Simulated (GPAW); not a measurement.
# SnSe (Fm-3m) in GPAW: reference runs

How does SnSe come out in PBE? The cell is run as given and disturbed.

All numbers are computed with GPAW 26.7.0; they aren't measurements. Logs are shortened: lines on timing, memory, paths and dates and some standing lists are left out, and cuts for length are marked. The log counts tension as positive stress, the text compression.

## (1) Starting point

Symmetry: Fm-3m, No. 225, cubic system. The conventional cell has a = 6.020 Å, b = 6.020 Å, c = 6.020 Å, α = 90.00°, β = 90.00°, γ = 90.00°. Sn (site symmetry m-3m) is surrounded by 6 Se at 3.01 Å. Around Se (site symmetry m-3m) lie 6 Sn at 3.01 Å.

Measurements of this composition are mostly on another form, of space group No. 62.

## (2) Single point, PBE

The input, run.py:

```python
from ase import Atoms
from ase.dft.bandgap import bandgap
from ase.io import write
from ase.units import GPa
from gpaw import GPAW, PW

atoms = Atoms(['Sn', 'Se'],
              cell=[[0.0, 3.01, 3.01],
                    [3.01, 0.0, 3.01],
                    [3.01, 3.01, 0.0]],
              scaled_positions=[[0.0, 0.0, 0.0],
                                [0.5, 0.5, 0.5]],
              pbc=True)

calc = GPAW(mode=PW(600),
            xc='PBE',
            kpts={'size': (8, 8, 8), 'gamma': True},
            occupations={'name': 'fermi-dirac', 'width': 0.05},
            nbands=19,
            convergence={'density': 1e-05, 'energy': 1e-05},
            maxiter=150,
            txt='gpaw.txt')
atoms.calc = calc
energy = atoms.get_potential_energy()
forces = atoms.get_forces()
stress = atoms.get_stress()
calc.write('gs.gpw')
write('result.traj', atoms)
print(f'Energy: {energy:.6f} eV')
print('Forces (eV/A):')
print(forces.round(4))
print('Stress (GPa):', (stress / GPa).round(3))
print('Fermi level:', round(calc.get_fermi_level(), 4), 'eV')
print(f'Gap: {bandgap(calc)[0]:.4f} eV, direct: {bandgap(calc, direct=True)[0]:.4f} eV')
```

Potentials or basis: GPAW PAW data sets (gpaw-data 1.2.1), pw.

On the command line:

```bash
> OMP_NUM_THREADS=1 python run.py
```

gpaw.txt:

```text
__  _  _
 | _ |_)|_||  |
 |__||  | ||/\| - 26.7.0

Input parameters:
  mode=PW(ecut=600.0),
  convergence={'density': 1e-05, 'energy': 1e-05},
  kpts=MonkhorstPack(size=(8, 8, 8), gamma=True),
  maxiter=150,
  nbands=19,
  occupations=Occupations(name='fermi-dirac', width=0.05),
  xc=XC(name='PBE')

Diagonalizing LCAO Hamiltonian
Converting LCAO to pw mode

                Se

       Sn

Atoms  # Å, Bohr magnetons
|   | symbol |        x |        y |        z |    initial magnetic moments |
|---|--------|----------|----------|----------|-----------------------------|
| 0 |     Sn | 0.000000 | 0.000000 | 0.000000 | ( 0.0000,  0.0000,  0.0000) |
| 1 |     Se | 3.010000 | 3.010000 | 3.010000 | ( 0.0000,  0.0000,  0.0000) |

Unit cell  # Å
| periodic |        x |        y |        z |  lengths |    angles |
|----------|----------|----------|----------|----------|-----------|
|      yes | 0.000000 | 3.010000 | 3.010000 | 4.256783 | 60.000000 |
|      yes | 3.010000 | 0.000000 | 3.010000 | 4.256783 | 60.000000 |
|      yes | 3.010000 | 3.010000 | 0.000000 | 4.256783 | 60.000000 |

Number of symmetries: 48
Symmetry operations  # r_c * U_cc + t_c -> r_c
|    | kind |            matrix            |
|----|------|------------------------------|
|  0 |  σ   |  1, 0, 0,  1, 0,-1,  1,-1, 0 |
|  1 |  C2  |  1, 0, 0,  1,-1, 0,  1, 0,-1 |
|  2 |  E   |  1, 0, 0,  0, 1, 0,  0, 0, 1 |
|  3 |  σ   |  1, 0, 0,  0, 0, 1,  0, 1, 0 |
|  4 |  C4  |  1, 0,-1,  1, 0, 0,  1,-1, 0 |
|  5 |  S6  |  1, 0,-1,  1,-1, 0,  1, 0, 0 |
|  6 |  σ   |  1, 0,-1,  0, 1,-1,  0, 0,-1 |
|  7 |  C3  |  1, 0,-1,  0, 0,-1,  0, 1,-1 |
|  8 |  S6  |  1,-1, 0,  1, 0, 0,  1, 0,-1 |
|  9 |  C4  |  1,-1, 0,  1, 0,-1,  1, 0, 0 |
| 10 |  C3  |  1,-1, 0,  0,-1, 1,  0,-1, 0 |
| 11 |  σ   |  1,-1, 0,  0,-1, 0,  0,-1, 1 |
| 12 |  σ   |  0, 1, 0,  1, 0, 0,  0, 0, 1 |
| 13 |  C4  |  0, 1, 0,  0, 1,-1, -1, 1, 0 |
| 14 |  C3  |  0, 1, 0,  0, 0, 1,  1, 0, 0 |
| 15 |  S6  |  0, 1, 0, -1, 1, 0,  0, 1,-1 |
| 16 |  C2  |  0, 1,-1,  1, 0,-1,  0, 0,-1 |
| 17 |  σ   |  0, 1,-1,  0, 1, 0, -1, 1, 0 |
| 18 |  S4  |  0, 1,-1,  0, 0,-1,  1, 0,-1 |
| 19 |  C4  |  0, 1,-1, -1, 1, 0,  0, 1, 0 |
| 20 |  C3  |  0, 0, 1,  1, 0, 0,  0, 1, 0 |
| 21 |  σ   |  0, 0, 1,  0, 1, 0,  1, 0, 0 |
| 22 |  S6  |  0, 0, 1,  0,-1, 1, -1, 0, 1 |
| 23 |  C4  |  0, 0, 1, -1, 0, 1,  0,-1, 1 |
| 24 |  S4  |  0, 0,-1,  1, 0,-1,  0, 1,-1 |
| 25 |  C3  |  0, 0,-1,  0, 1,-1,  1, 0,-1 |
| 26 |  C2  |  0, 0,-1,  0,-1, 0, -1, 0, 0 |
| 27 |  S6  |  0, 0,-1, -1, 0, 0,  0,-1, 0 |
| 28 |  S4  |  0,-1, 1,  1,-1, 0,  0,-1, 0 |
| 29 |  C4  |  0,-1, 1,  0, 0, 1, -1, 0, 1 |
| 30 |  C2  |  0,-1, 1,  0,-1, 0,  1,-1, 0 |
| 31 |  σ   |  0,-1, 1, -1, 0, 1,  0, 0, 1 |
| 32 |  C3  |  0,-1, 0,  1,-1, 0,  0,-1, 1 |
| 33 |  S6  |  0,-1, 0,  0, 0,-1, -1, 0, 0 |
| 34 |  S4  |  0,-1, 0,  0,-1, 1,  1,-1, 0 |
| 35 |  C2  |  0,-1, 0, -1, 0, 0,  0, 0,-1 |
| 36 |  C2  | -1, 1, 0,  0, 1, 0,  0, 1,-1 |
| 37 |  S6  | -1, 1, 0,  0, 1,-1,  0, 1, 0 |
| 38 |  S4  | -1, 1, 0, -1, 0, 1, -1, 0, 0 |
| 39 |  C3  | -1, 1, 0, -1, 0, 0, -1, 0, 1 |
| 40 |  S6  | -1, 0, 1,  0, 0, 1,  0,-1, 1 |
| 41 |  C2  | -1, 0, 1,  0,-1, 1,  0, 0, 1 |
| 42 |  C3  | -1, 0, 1, -1, 1, 0, -1, 0, 0 |
| 43 |  S4  | -1, 0, 1, -1, 0, 0, -1, 1, 0 |
| 44 |  C2  | -1, 0, 0,  0, 0,-1,  0,-1, 0 |
| 45 |  i   | -1, 0, 0,  0,-1, 0,  0, 0,-1 |
| 46 |  σ   | -1, 0, 0, -1, 1, 0, -1, 0, 1 |
| 47 |  C2  | -1, 0, 0, -1, 0, 1, -1, 1, 0 |

BZ-sampling:
  Number of BZ points: 512
  Number of IBZ points: 29

  Monkhorst-Pack size: [8, 8, 8]
  Monkhorst-Pack shift: [0.0625, 0.0625, 0.0625]

K-points  # in reciprocal-cell coordinates
|     |                                coordinates |     weight |
|-----|--------------------------------------------|------------|
|   0 | (  0.00000000,   0.00000000,   0.00000000) | 0.00195312 |
|   1 | (  0.12500000,   0.12500000,   0.00000000) | 0.01171875 |
|   2 | (  0.12500000,   0.12500000,   0.12500000) | 0.01562500 |
|   3 | (  0.25000000,   0.12500000,   0.12500000) | 0.02343750 |
|   4 | (  0.25000000,   0.25000000,   0.00000000) | 0.01171875 |
|   5 | (  0.25000000,   0.25000000,   0.12500000) | 0.04687500 |
|   6 | (  0.25000000,   0.25000000,   0.25000000) | 0.01562500 |
|   7 | (  0.37500000,   0.25000000,  -0.37500000) | 0.04687500 |
|   8 | (  0.37500000,   0.25000000,   0.12500000) | 0.04687500 |
|   9 | (  0.37500000,   0.25000000,   0.25000000) | 0.04687500 |
| ... |                                            |            |
|  28 | (  0.50000000,   0.50000000,   0.50000000) | 0.00781250 |

Plane wave coefficients: 1841
Cutoff: 600.0 eV

Spin-components: 1 (collinear spins)
Bands:           19
Projectors:      11
Spin-degeneracy: 2
Datatype:        complex128

Density:
  Valence electrons: 20.0
  Components: 1
  Grid points: [25 25 25]
  Charge: 0.0  # |e|

Potential:
  Grid points: [25 25 25]

species:
  Sn:
    name:    Tin
    Z:       50.0
    valence: 14
    core:    36
    charge:  0.0  # [|e|]
    compensation charges:
      type: gauss
      rc: 0.38  # [Å]
      lmax: 2
    cutoffs:
      filter: 2.23  # [Å]
      core: 2.35  # [Å]
    projectors
    | kind |    occ | energy [eV] | rcut [Å] |
    |------|--------|-------------|----------|
    |   5s |  2.000 |     -10.538 |    1.201 |
    |   5p |  2.000 |      -3.696 |    1.270 |
    |   4d | 10.000 |     -25.845 |    1.185 |
    |    s |        |      16.674 |    1.201 |
    |    p |        |      23.515 |    1.270 |
    |    d |        |       1.367 |    1.185 |

    Using partial waves for Sn as LCAO basis

  Se:
    name:    Selenium
    Z:       34.0
    valence: 6
    core:    28
    charge:  0.0  # [|e|]
    compensation charges:
      type: gauss
      rc: 0.27  # [Å]
      lmax: 2
    cutoffs:
      filter: 1.77  # [Å]
      core: 2.67  # [Å]
    projectors
    | kind |    occ | energy [eV] | rcut [Å] |
    |------|--------|-------------|----------|
    |   4s |  2.000 |     -17.277 |    0.847 |
    |   4p |  4.000 |      -6.512 |    1.005 |
    |    s |        |       9.935 |    0.847 |
    |    p |        |      20.699 |    1.005 |
    |    d |        |       0.000 |    0.847 |

    Using partial waves for Se as LCAO basis

Reference energy: -234114.225438  # eV

eigensolver:
  PPCG
  Converge bands: occupied
  niter=2

density mixing:
  MSR1-Mixer
  Pratt-step length: 0.05
  Maximum mixing coefficient: 0.75
  Old densities: 10
  SVD Regularization: 0.005
  Good broyden scale: 1.0
  Trust region scale: 1.0
  Backstep threshold: 4.0
  History deletion threshold: 6.0
  Fourier metric: weight=20.0, sigma=0.015

occupation numbers:
  Fermi-Dirac:
    width: 0.0500  # eV

poisson solver:
  ecut: 4800.0  # eV

xc functional:
  name: PBE with 2 nearest neighbor stencil

convergence criteria:
- Maximum integral of absolute [dens]ity change: 1e-05 electrons / valence electron
- Maximum [total energy] change in last 3 cyles: 1e-05 eV / valence electron
- Maximum integral of absolute [eigenst]ate change: 4e-08 eV^2 / valence electron
maximum number of iterations: 150

SCF iterations
|iter     | |      energy | eigst |  dens |
|---------|-|-------------|-------|-------|
|iter:   1| |   -8.558051 | -0.23 |       |
|iter:   2| |   -8.522400 | -2.42 | -1.32 |
|iter:   3| |   -8.407952 | -2.38 | -1.36 |
|iter:   4| |   -8.409800 | -4.04 | -1.97 |
|iter:   5| |   -8.410405 | -4.60 | -2.38 |
|iter:   6| |   -8.410415 | -5.98 | -3.30 |
|iter:   7| |   -8.410417c| -7.02 | -3.84 |
|iter:   8| |   -8.410417c| -7.66c| -4.64 |
|iter:   9| |   -8.410417c| -8.16c| -5.46c|

Converged in 9 steps
Energy contributions relative to reference atoms: (reference = -234114.225438)

Energy contributions:
  Kinetic:          12.525105
  Coulomb:         -12.959145
  Zero:             -0.026984
  External:          0.000000
  Xc:               -7.949369
  Entropy:          -0.000048
  Spinorbit:         0.000000
  ----------------------------
  Free energy:      -8.410441
  Extrapolated:     -8.410417

dipole moment: (-20.422190, -20.422190, -20.422190)  # |e|*Ang

Fermi level: 6.335
Eigenvalues  # (at kpt = [0.000, 0.000, 0.000])
| band index |      eig [eV] | occ [0-2] |
|------------|---------------|-----------|
|          0 |       -15.529 |     2.000 |
|        ... |               |           |
|          2 |       -15.528 |     2.000 |
|          3 |       -15.528 |     2.000 |
|          4 |       -15.528 |     2.000 |
|          5 |        -7.800 |     2.000 |
|          6 |         1.013 |     2.000 |
|          7 |         3.865 |     2.000 |
[... 9 lines left out ...]
|         17 |        14.226 |     0.000 |
|         18 |        14.316 |     0.000 |

Gap: 0.595 eV
Transition (v -> c):
  (s=0, k=28, n=9, [0.50, 0.50, 0.50]) -> (s=0, k=28, n=10, [0.50, 0.50, 0.50])
No difference between direct/indirect transitions

Forces  # eV/Ang
|       x |       y |       z |
|---------|---------|---------|
| 0.00000 | 0.00000 | 0.00000 |  # Sn   0
| 0.00000 | 0.00000 | 0.00000 |  # Se   1

Stress tensor  # eV/Ang^3
|         x |         y |         z |
|-----------|-----------|-----------|
| -0.004719 |  0.000000 |  0.000000 |
|  0.000000 | -0.004719 | -0.000000 |
|  0.000000 | -0.000000 | -0.004719 |

# Writing to gs.gpw (mode='')
```

It took 16 s on 1 thread of Arm Neoverse V1, shared host; peak memory 0.16 GiB.

Results:

| Property | Result |
| --- | --- |
| Free energy | -8.4104 eV |
| Pressure | 0.8 GPa |
| Band gap on the k mesh | 0.60 eV, direct |

Caveat: spin-orbit coupling is left out, which moves the levels of the heavy elements. A k mesh can miss the band edges.

## (3) Single point, PBE (atoms moved at random, drawn with an rms of 0.05 Å)

run.py, as its differences from that of step 2:

```diff
@@ -1,4 +1,3 @@
-from ase import Atoms
 from ase.dft.bandgap import bandgap
-from ase.io import write
+from ase.io import read, write
 from ase.units import GPa
@@ -6,9 +5,3 @@
 
-atoms = Atoms(['Sn', 'Se'],
-              cell=[[0.0, 3.01, 3.01],
-                    [3.01, 0.0, 3.01],
-                    [3.01, 3.01, 0.0]],
-              scaled_positions=[[0.0, 0.0, 0.0],
-                                [0.5, 0.5, 0.5]],
-              pbc=True)
+atoms = read('POSCAR')
```

The input, POSCAR:

```
SnSe
1.0
    0.0000000000      3.0100000000      3.0100000000
    3.0100000000      0.0000000000      3.0100000000
    3.0100000000      3.0100000000      0.0000000000
Sn Se
1 1
Direct
   -0.0184030000      0.0023140000      0.0063990000
    0.4963780000      0.5051110000      0.5036250000
```

Potentials or basis: GPAW PAW data sets (gpaw-data 1.2.1), pw.

On the command line:

```bash
> OMP_NUM_THREADS=1 python run.py
```

Run time: 2.1 min. Hardware: 1 thread of Arm Neoverse V1, shared host; peak memory 0.39 GiB.

It converged, with:

```yaml
Free_energy: -8.4103 eV
Pressure: 0.8 GPa
Largest_force: 0.006 eV/Å
Band_gap_on_the_k_mesh: 0.59 eV, direct
```

Forces in eV/Å, atoms in the order of the input:
```
Sn   0.000  0.003  0.005
Se   0.000 -0.003 -0.005
```

Levels at points of the mesh, in eV from the valence-band top:
| k point | band 6 | band 7 | band 8 | band 9 | band 10 | band 11 | band 12 | band 13 | band 14 | band 15 |
| --- | --- | --- | --- | --- | --- | --- | --- | --- | --- | --- |
| (0.00, 0.00, 0.00) | -13.86 | -5.04 | -2.20 | -2.19 | -2.19 | 4.28 | 4.28 | 4.32 | 5.87 | 5.91 |
| (0.00, 0.00, 0.50) | -12.93 | -8.04 | -1.96 | -1.96 | 0.00 | 0.59 | 1.26 | 1.27 | 8.25 | 10.14 |
| (0.00, 0.50, 0.00) | -12.93 | -8.04 | -1.96 | -1.96 | 0.00 | 0.59 | 1.26 | 1.27 | 8.25 | 10.14 |
| (0.00, 0.50, 0.50) | -12.66 | -5.99 | -5.47 | -3.65 | -3.63 | 3.00 | 5.35 | 5.38 | 5.96 | 10.46 |
| (0.50, 0.00, 0.00) | -12.94 | -8.03 | -1.96 | -1.95 | -0.03 | 0.61 | 1.25 | 1.26 | 8.24 | 10.16 |
| (0.50, 0.00, 0.50) | -12.66 | -6.02 | -5.44 | -3.64 | -3.64 | 3.01 | 5.35 | 5.36 | 5.97 | 10.46 |
| (0.50, 0.50, 0.00) | -12.66 | -6.05 | -5.41 | -3.64 | -3.64 | 3.02 | 5.35 | 5.35 | 5.97 | 10.46 |
| (0.50, 0.50, 0.50) | -12.94 | -8.03 | -1.96 | -1.95 | -0.03 | 0.61 | 1.25 | 1.26 | 8.24 | 10.16 |

Caveat: spin-orbit coupling is left out, which moves the levels of the heavy elements. A k mesh can miss the band edges.
